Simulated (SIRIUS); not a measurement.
# MgSi (P4/mmm) in SIRIUS: reference runs

How does MgSi come out in PBEsol? The cell is run as given and disturbed.

All numbers are computed with SIRIUS 7.12.0; they aren't measurements. Logs are shortened: lines on timing, memory, paths and dates and some standing lists are left out, and cuts for length are marked. The log counts tension as positive stress, the text compression.

## (1) The crystal as given

It takes space group P4/mmm (No. 123, tetragonal). Conventional cell: a = 2.908 Å, b = 2.908 Å, c = 4.103 Å, α = 90.00°, β = 90.00°, γ = 90.00°. Si (site symmetry 4/mmm) has 8 Mg at 2.90 Å and 4 Si at 2.91 Å as nearest neighbours. Mg (site symmetry 4/mmm) has 8 Si at 2.90 Å and 4 Mg at 2.91 Å as nearest neighbours.

The cell comes from a database or a generator and needn't be the stable form of this composition.

## (2) Single point, PBEsol

File sirius.json:

```json
{
  "control": {
    "processing_unit": "cpu",
    "verbosity": 2,
    "num_bands_to_print": 14,
    "print_forces": true,
    "print_stress": true
  },
  "parameters": {
    "electronic_structure_method": "pseudopotential",
    "xc_functionals": ["XC_GGA_X_PBE_SOL", "XC_GGA_C_PBE_SOL"],
    "gk_cutoff": 9.2,
    "pw_cutoff": 18.4,
    "ngridk": [9, 9, 7],
    "shiftk": [0, 0, 0],
    "smearing": "fermi_dirac",
    "smearing_width": 0.0018374661,
    "num_bands": 14,
    "num_mag_dims": 0,
    "num_dft_iter": 100,
    "energy_tol": 1e-08,
    "density_tol": 1e-06
  },
  "iterative_solver": {
    "type": "davidson",
    "min_tolerance": 1e-10
  },
  "mixer": {
    "type": "anderson",
    "beta": 0.7,
    "max_history": 8
  },
  "settings": {
    "tol_ne": 1e-10,
    "pseudo_grid_cutoff": 6.5
  },
  "unit_cell": {
    "lattice_vectors": [
      [5.496068122505, 0.0, 0.0],
      [0.0, 5.496068122505, 0.0],
      [0.0, 0.0, 7.754353202395]
    ],
    "atom_coordinate_units": "lattice",
    "atom_types": ["Si", "Mg"],
    "atom_files": {
      "Si": "Si.json",
      "Mg": "Mg.json"
    },
    "atoms": {
      "Si": [
        [0.5, 0.5, 0.5]
      ],
      "Mg": [
        [0.0, 0.0, 0.0]
      ]
    }
  }
}
```

Potentials or basis: PseudoDojo 0.4.1 PBEsol standard (scalar relativistic).

Launch:

```
$ upf_to_json Si.upf
$ upf_to_json Mg.upf
$ OMP_NUM_THREADS=1 sirius.scf --input=sirius.json --output=out.json --task=0
```

The program printed:

```text
[info] SIRIUS version : 7.12.0
[info] number of MPI ranks           : 1
[info] MPI grid                      : 1 1
[info] maximum number of OMP threads : 1
[fft] FFT context for density and potential
[fft] =====================================
[fft]   comm size                             : 1
[fft]   plane wave cutoff                     : 18.4
[fft]   grid size                             : 36 36 48   total : 62208
[fft]   grid limits                           : -17 18   -17 18   -23 24
[fft]   number of G-vectors within the cutoff : 12337
[fft]   local number of G-vectors             : 12337
[fft]   number of G-shells                    : 1853
[fft] FFT context for coarse grid
[fft] =====================================
[fft]   comm size                             : 1
[fft]   plane wave cutoff                     : 18.4
[fft]   grid size                             : 36 36 48   total : 62208
[fft]   grid limits                           : -17 18   -17 18   -23 24
[fft]   number of G-vectors within the cutoff : 12337
[fft]   local number of G-vectors             : 12337
[fft]   number of G-shells                    : 1853
[unit cell] lattice vectors
[unit cell]   a1 :       5.4960681225      0.0000000000      0.0000000000
[unit cell]   a2 :       0.0000000000      5.4960681225      0.0000000000
[unit cell]   a3 :       0.0000000000      0.0000000000      7.7543532024
[unit cell] reciprocal lattice vectors
[unit cell]   b1 :       1.1432145976      0.0000000000      0.0000000000
[unit cell]   b2 :       0.0000000000      1.1432145976      0.0000000000
[unit cell]   b3 :       0.0000000000      0.0000000000      0.8102784518
[unit cell] unit cell volume :       234.23392342 [a.u.^3]
[unit cell] 1/sqrt(omega)    :         0.06533939
[unit cell] MT volume        :         0.00000000 ( 0.00%)
[unit cell] IT volume        :       234.23392342 (100.00%)
[unit cell] number of atom types : 2
[unit cell] type id : 0 symbol : Si mt_radius :  15.090000 num_atoms : 1
[unit cell] type id : 1 symbol : Mg mt_radius :  15.090000 num_atoms : 1
[unit cell] total number of atoms : 2
[unit cell] number of symmetry classes : 2
[unit cell] number of PAW atoms : 0
[unit cell] atom id  type id  class id             position                      vector_field
[... 291 lines left out ...]
[diagonalize] ik:   56   -2.483650   -1.270998   -1.269941   -1.269063    0.063317    0.163237    0.187483    0.294947    0.396458    0.522103    0.523552    0.650988    0.689557    0.782409
[diagonalize] ik:   57   -2.483634   -1.270567   -1.270543   -1.269043    0.056024    0.180343    0.251000    0.286784    0.385097    0.413775    0.496167    0.625023    0.686431    0.796668
[diagonalize] ik:   58   -2.483605   -1.270930   -1.270514   -1.269004    0.099786    0.194445    0.222161    0.306912    0.327610    0.432780    0.433893    0.576813    0.711318    0.806960
[diagonalize] ik:   59   -2.483575   -1.270888   -1.270885   -1.268965    0.146184    0.221774    0.239017    0.264542    0.356739    0.367076    0.370450    0.518153    0.749190    0.836697
[find] Charges and magnetic moments
[find] --------------------------------------------------------------------------------
[find] total charge          : 14.000000
[find] Energy
[find] --------------------------------------------------------------------------------
[find] valence_eval_sum               :     -11.77298322
[find] <rho|V^{XC}>                   :     -11.80722537
[find] <rho|E^{XC}>                   :      -9.34040805
[find] <mag|B^{XC}>                   :       0.00000000
[find] <rho|V^{H}>                    :      45.36156418
[find] one-electron contribution      :     -45.32732204 (Ha),     -90.65464408 (Ry)
[find] hartree contribution           :      22.68078209
[find] xc contribution                :      -9.34040805
[find] ewald contribution             :     -31.54447324
[find] PAW contribution               :       0.00000000
[find] smearing (-TS)                 :      -0.00026412
[find] SCF correction                 :      -0.00000039
[find] Total energy                   :     -63.53142162 (Ha),    -127.06284324 (Ry)
[find] Free energy (E-TS)             :     -63.53168574 (Ha),    -127.06337148 (Ry)
[find] band gap (eV)                  :       0.00000000
[find] Efermi                         :       0.30001555
[find] iteration : 9, RMS (target) : 2.9697e-07 (1.0000e-06) , energy difference (target) : -1.3701e-09 (1.0000e-08)
[find] bands are converged : true
[find] iterative solver converged : false
[find] converged after 10 SCF iterations!
[find] Charges and magnetic moments
[find] --------------------------------------------------------------------------------
[find] total charge          : 14.000000
[find] Energy
[find] --------------------------------------------------------------------------------
[find] valence_eval_sum               :     -11.77298322
[find] <rho|V^{XC}>                   :     -11.80722537
[find] <rho|E^{XC}>                   :      -9.34040805
[find] <mag|B^{XC}>                   :       0.00000000
[find] <rho|V^{H}>                    :      45.36156418
[find] one-electron contribution      :     -45.32732204 (Ha),     -90.65464408 (Ry)
[find] hartree contribution           :      22.68078209
[find] xc contribution                :      -9.34040805
[find] ewald contribution             :     -31.54447324
[find] PAW contribution               :       0.00000000
[find] smearing (-TS)                 :      -0.00026412
[find] SCF correction                 :      -0.00000039
[find] Total energy                   :     -63.53142162 (Ha),    -127.06284324 (Ry)
[find] Free energy (E-TS)             :     -63.53168574 (Ha),    -127.06337148 (Ry)
[find] band gap (eV)                  :       0.00000000
[find] Efermi                         :       0.30001555
[ground_state] === stress tensor components [kbar] ===
[ground_state] === stress_kin ===
[ground_state] -29662.435091    0.000000   -0.000000
[ground_state]     0.000000-29662.435091    0.000000
[ground_state]    -0.000000    0.000000-29654.494151
[ground_state] === stress_har ===
[ground_state] -10820.182456    0.000000   -0.000000
[ground_state]     0.000000-10820.182456   -0.000000
[ground_state]    -0.000000   -0.000000-6847.889482
[ground_state] === stress_ewald ===
[ground_state] 11850.729232    0.000000    0.000000
[ground_state]     0.00000011850.729232    0.000000
[ground_state]     0.000000    0.00000015920.057881
[ground_state] === stress_vloc ===
[ground_state] 10970.347605    0.000000   -0.000000
[ground_state]     0.00000010970.347605    0.000000
[ground_state]    -0.000000    0.000000 3026.971752
[ground_state] === stress_xc ===
[ground_state]  3215.454152    0.000000    0.000000
[ground_state]     0.000000 3215.454152    0.000000
[ground_state]     0.000000    0.000000 3215.255622
[ground_state] === stress_core ===
[ground_state]   448.678265    0.000000    0.000000
[ground_state]     0.000000  448.678265    0.000000
[ground_state]     0.000000    0.000000  452.224151
[ground_state] === stress_nonloc ===
[ground_state] 13990.976879    0.000000   -0.000000
[ground_state]     0.00000013990.976879    0.000000
[ground_state]    -0.000000    0.00000013943.704752
[ground_state] === stress_us_nl ===
[ground_state] 13990.976879    0.000000   -0.000000
[ground_state]     0.00000013990.976879    0.000000
[ground_state]    -0.000000    0.00000013943.704752
[ground_state] === stress_total ===
[ground_state]    -6.431415    0.000000   -0.000000
[ground_state]     0.000000   -6.431415    0.000000
[ground_state]    -0.000000    0.000000   55.830525
[ground_state] ==== total Forces in Ha/bohr =====
[ground_state] atom:    0, force:       0.0000000      0.0000000      0.0000000
[... 14 lines left out ...]
[ground_state] atom:    0, force:       0.0000000      0.0000000      0.0000000
[ground_state] atom:    1, force:       0.0000000      0.0000000      0.0000000
[~DFT_ground_state] local op. applied: 19511
[~DFT_ground_state] evp. work count: 5746.58
[~DFT_ground_state] number of iterative solver steps: 1552
```

It took 21 s on 1 thread of Intel Xeon 6975P-C (Granite Rapids), shared host; peak memory 0.37 GiB.

Results:

```yaml
Free_energy: -1728.7852 eV
Pressure: -1.4 GPa
Band_gap_on_the_k_mesh: none (metal or under the smearing width)
```

## (3) Single point, PBEsol (atoms moved at random, drawn with an rms of 0.05 Å)

Changes to sirius.json since step 2:

```diff
@@ -50,6 +50,6 @@
       "Si": [
-        [0.5, 0.5, 0.5]
+        [0.506468, 0.480443, 0.488103]
       ],
       "Mg": [
-        [0.0, 0.0, 0.0]
+        [-0.00439, 0.00805, 0.003082]
       ]
```

Potentials or basis: PseudoDojo 0.4.1 PBEsol standard (scalar relativistic).

Launch:

```
$ upf_to_json Si.upf
$ upf_to_json Mg.upf
$ OMP_NUM_THREADS=1 sirius.scf --input=sirius.json --output=out.json --task=0
```

The program printed:

```text
[info] SIRIUS version : 7.12.0
[info] number of MPI ranks           : 1
[info] MPI grid                      : 1 1
[info] maximum number of OMP threads : 1
[fft] FFT context for density and potential
[fft] =====================================
[fft]   comm size                             : 1
[fft]   plane wave cutoff                     : 18.4
[fft]   grid size                             : 36 36 48   total : 62208
[fft]   grid limits                           : -17 18   -17 18   -23 24
[fft]   number of G-vectors within the cutoff : 12337
[fft]   local number of G-vectors             : 12337
[fft]   number of G-shells                    : 1853
[fft] FFT context for coarse grid
[fft] =====================================
[fft]   comm size                             : 1
[fft]   plane wave cutoff                     : 18.4
[fft]   grid size                             : 36 36 48   total : 62208
[fft]   grid limits                           : -17 18   -17 18   -23 24
[fft]   number of G-vectors within the cutoff : 12337
[fft]   local number of G-vectors             : 12337
[fft]   number of G-shells                    : 1853
[unit cell] lattice vectors
[unit cell]   a1 :       5.4960681225      0.0000000000      0.0000000000
[unit cell]   a2 :       0.0000000000      5.4960681225      0.0000000000
[unit cell]   a3 :       0.0000000000      0.0000000000      7.7543532024
[unit cell] reciprocal lattice vectors
[unit cell]   b1 :       1.1432145976      0.0000000000      0.0000000000
[unit cell]   b2 :       0.0000000000      1.1432145976      0.0000000000
[unit cell]   b3 :       0.0000000000      0.0000000000      0.8102784518
[unit cell] unit cell volume :       234.23392342 [a.u.^3]
[unit cell] 1/sqrt(omega)    :         0.06533939
[unit cell] MT volume        :         0.00000000 ( 0.00%)
[unit cell] IT volume        :       234.23392342 (100.00%)
[unit cell] number of atom types : 2
[unit cell] type id : 0 symbol : Si mt_radius :  15.090000 num_atoms : 1
[unit cell] type id : 1 symbol : Mg mt_radius :  15.090000 num_atoms : 1
[unit cell] total number of atoms : 2
[unit cell] number of symmetry classes : 2
[unit cell] number of PAW atoms : 0
[unit cell] atom id  type id  class id             position                      vector_field
[unit cell] ------------------------------------------------------------------------------------------
[unit cell]      0        0        0      0.50647   0.48044   0.48810      0.00000   0.00000   0.00000
[unit cell]      1        1        1     -0.00439   0.00805   0.00308      0.00000   0.00000   0.00000
[unit cell] atom id         position (Cartesian, a.u.)
[unit cell] ---------------------------------------------
[unit cell]      0       2.783583    2.640547    3.784923
[unit cell]      1      -0.024128    0.044243    0.023899
[unit cell] class id : 0 atom id : 0
[unit cell] class id : 1 atom id : 1
[unit cell] minimum bond length:     5.302204
[unit cell] total number of pseudo wave-functions: 9
[sym] space group number   : 1
[sym] international symbol : P1
[sym] Hall symbol          : P 1
[sym] space group transformation matrix :
[sym]   1.0000  0.0000  0.0000
[sym]   0.0000  1.0000  0.0000
[sym]   0.0000  0.0000  1.0000
[sym] space group origin shift :
[sym]   0.0000  0.0000  0.0000
[sym] number of space group operations  : 1
[sym] number of magnetic group operations : 1
[sym] metric tensor error: 0.0000e+00
[... 268 lines left out ...]
[diagonalize] ik:  280   -2.483634   -1.270996   -1.269393   -1.269077    0.040656    0.142818    0.166214    0.273658    0.493030    0.611912    0.626172    0.667359    0.734898    0.755947
[diagonalize] ik:  281   -2.483664   -1.270612   -1.269427   -1.269118   -0.002064    0.123139    0.213672    0.345002    0.461398    0.588028    0.621291    0.679754    0.724642    0.762586
[diagonalize] ik:  282   -2.483710   -1.270023   -1.269478   -1.269181   -0.037597    0.086771    0.304287    0.431139    0.437499    0.562151    0.587564    0.697373    0.707414    0.773571
[diagonalize] ik:  283   -2.483751   -1.269525   -1.269503   -1.269237   -0.059607    0.064102    0.394488    0.423872    0.525973    0.550285    0.577620    0.662749    0.682041    0.724341
[find] Charges and magnetic moments
[find] --------------------------------------------------------------------------------
[find] total charge          : 14.000000
[find] Energy
[find] --------------------------------------------------------------------------------
[find] valence_eval_sum               :     -11.77345703
[find] <rho|V^{XC}>                   :     -11.80814169
[find] <rho|E^{XC}>                   :      -9.34110952
[find] <mag|B^{XC}>                   :       0.00000000
[find] <rho|V^{H}>                    :      45.38889652
[find] one-electron contribution      :     -45.35421186 (Ha),     -90.70842372 (Ry)
[find] hartree contribution           :      22.69444826
[find] xc contribution                :      -9.34110952
[find] ewald contribution             :     -31.53005041
[find] PAW contribution               :       0.00000000
[find] smearing (-TS)                 :      -0.00026578
[find] SCF correction                 :      -0.00000215
[find] Total energy                   :     -63.53092568 (Ha),    -127.06185137 (Ry)
[find] Free energy (E-TS)             :     -63.53119146 (Ha),    -127.06238292 (Ry)
[find] band gap (eV)                  :       0.00000000
[find] Efermi                         :       0.29983460
[find] iteration : 9, RMS (target) : 9.0051e-07 (1.0000e-06) , energy difference (target) : -3.6334e-09 (1.0000e-08)
[find] bands are converged : true
[find] iterative solver converged : false
[find] converged after 10 SCF iterations!
[find] Charges and magnetic moments
[find] --------------------------------------------------------------------------------
[find] total charge          : 14.000000
[find] Energy
[find] --------------------------------------------------------------------------------
[find] valence_eval_sum               :     -11.77345703
[find] <rho|V^{XC}>                   :     -11.80814169
[find] <rho|E^{XC}>                   :      -9.34110952
[find] <mag|B^{XC}>                   :       0.00000000
[find] <rho|V^{H}>                    :      45.38889652
[find] one-electron contribution      :     -45.35421186 (Ha),     -90.70842372 (Ry)
[find] hartree contribution           :      22.69444826
[find] xc contribution                :      -9.34110952
[find] ewald contribution             :     -31.53005041
[find] PAW contribution               :       0.00000000
[find] smearing (-TS)                 :      -0.00026578
[find] SCF correction                 :      -0.00000215
[find] Total energy                   :     -63.53092568 (Ha),    -127.06185137 (Ry)
[find] Free energy (E-TS)             :     -63.53119146 (Ha),    -127.06238292 (Ry)
[find] band gap (eV)                  :       0.00000000
[find] Efermi                         :       0.29983460
[ground_state] === stress tensor components [kbar] ===
[ground_state] === stress_kin ===
[ground_state] -29665.083469    0.372352    0.540816
[ground_state]     0.372352-29664.193170   -1.370221
[ground_state]     0.540816   -1.370221-29657.378638
[ground_state] === stress_har ===
[ground_state] -10839.305265    0.979611    2.506778
[ground_state]     0.979611-10824.221408   -6.333037
[ground_state]     2.506778   -6.333037-6841.893149
[ground_state] === stress_ewald ===
[ground_state] 11823.695969    3.936394    8.776131
[ground_state]     3.93639411852.919511  -22.104649
[ground_state]     8.776131  -22.10464915926.785039
[ground_state] === stress_vloc ===
[ground_state] 11017.181364   -4.607921  -10.855686
[ground_state]    -4.60792110972.342503   27.379839
[ground_state]   -10.855686   27.379839 3013.844618
[ground_state] === stress_xc ===
[ground_state]  3215.692304    0.004502    0.006822
[ground_state]     0.004502 3215.695227   -0.016017
[ground_state]     0.006822   -0.016017 3215.489914
[ground_state] === stress_core ===
[ground_state]   448.743345   -0.007303   -0.017419
[ground_state]    -0.007303  448.717115    0.044053
[ground_state]    -0.017419    0.044053  452.305002
[ground_state] === stress_nonloc ===
[ground_state] 13990.816351    0.040876    0.123013
[ground_state]     0.04087613990.867259   -0.311026
[ground_state]     0.123013   -0.31102613943.249099
[ground_state] === stress_us_nl ===
[ground_state] 13990.816351    0.040876    0.123013
[ground_state]     0.04087613990.867259   -0.311026
[ground_state]     0.123013   -0.31102613943.249099
[ground_state] === stress_total ===
[ground_state]    -8.259403    0.718512    1.080453
[ground_state]     0.718512   -7.872963   -2.711057
[ground_state]     1.080453   -2.711057   52.401884
[ground_state] ==== total Forces in Ha/bohr =====
[ground_state] atom:    0, force:      -0.0010760      0.0026933      0.0044448
[ground_state] atom:    1, force:       0.0011389     -0.0027786     -0.0045120
[ground_state] ==== ultrasoft contribution from Qij =====
[ground_state] atom:    0, force:       0.0000000      0.0000000      0.0000000
[ground_state] atom:    1, force:       0.0000000      0.0000000      0.0000000
[ground_state] ==== non-local contribution from Beta-projector =====
[ground_state] atom:    0, force:      -0.0022312      0.0056174      0.0069015
[ground_state] atom:    1, force:       0.0064983     -0.0163276     -0.0201378
[ground_state] ==== contribution from local potential =====
[ground_state] atom:    0, force:       0.0219343     -0.0553672     -0.1707225
[ground_state] atom:    1, force:      -0.0262996      0.0663981      0.1844554
[ground_state] ==== contribution from core density =====
[ground_state] atom:    0, force:       0.0001610     -0.0004057     -0.0005632
[ground_state] atom:    1, force:       0.0000000      0.0000000      0.0000000
[ground_state] ==== Ewald forces from ions =====
[ground_state] atom:    0, force:      -0.0209401      0.0528489      0.1688290
[ground_state] atom:    1, force:       0.0209401     -0.0528489     -0.1688290
[~DFT_ground_state] local op. applied: 92721
[~DFT_ground_state] evp. work count: 27321.8
[~DFT_ground_state] number of iterative solver steps: 7480
```

Wall time 4 min (1 thread of Intel Xeon Platinum 8259CL at 2.50GHz (Skylake/Cascade Lake), shared host); peak memory 1.4 GiB.

Results:

| Quantity | Value |
| --- | --- |
| Free energy | -1728.7718 eV |
| Pressure | -1.2 GPa |
| Largest force | 0.279 eV/Å |
| Band gap on the k mesh | none (metal or under the smearing width) |

Forces in eV/Å, atoms in the order of the input:
```
Si  -0.055  0.138  0.229
Mg   0.059 -0.143 -0.232
```

Stress tensor (GPa, compression positive):
```
 0.83 -0.07 -0.11
-0.07  0.79  0.27
-0.11  0.27 -5.24
```
